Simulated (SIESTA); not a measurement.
HfTe2: equation of state with LDA

The system is HfTe2.

```
CELL_PARAMETERS angstrom
3.99240 0.00000 0.00000
-1.99620 3.45752 0.00000
0.00000 0.00000 7.03236
ATOMIC_POSITIONS crystal
Hf 0.00000 0.00000 0.00000
Te 0.66667 0.33333 0.75270
Te 0.33333 0.66667 0.24730
```

The cell is a database's computed one.

```json
{
 "Program": "SIESTA 5.4.2",
 "Task": "equation of state",
 "Functional": "LDA",
 "Potentials or basis": "PseudoDojo 0.4 standard (LDA files)",
 "Basis": "DZP (energy shift 0.003 Ry; two zetas on semicore shells)",
 "Grid cutoff": "800 Ry",
 "Energy shift": "0.003 Ry",
 "k mesh": "8 × 8 × 4",
 "Occupations": "fermi-dirac, width 0.05 eV",
 "Spin": "no spin polarisation"
}
```

The equilibrium volume is 30.43 Å³/atom (rough: see the caveat). The bulk modulus at fixed shape and positions is 71 GPa (rough).

Energy against volume, from the lowest point:
```
volume (Å³/atom)  energy (meV/atom)
          30.416               0.00
          31.063               2.79
          31.711              11.08
          32.358              24.31
          33.005              41.98
          33.652              63.67
          34.299              88.95
```

All runs of the series together: 8.6 min on 1 thread of AMD EPYC 7R43 64-Core Processor (Zen 3), with other jobs on the host.

Caveat: the minimum lies near or beyond the end of the volumes run; short orbitals over semicore shells can move pressures by several GPa; the cell was scaled at fixed shape and fractional positions, which overstates the stiffness of a crystal with free parameters, most of all of layers and chains; the basis of atomic orbitals isn't converged, which shifts pressures, moduli and gaps. The run has no spin-orbit coupling, so splittings on Hf, Te are missing.
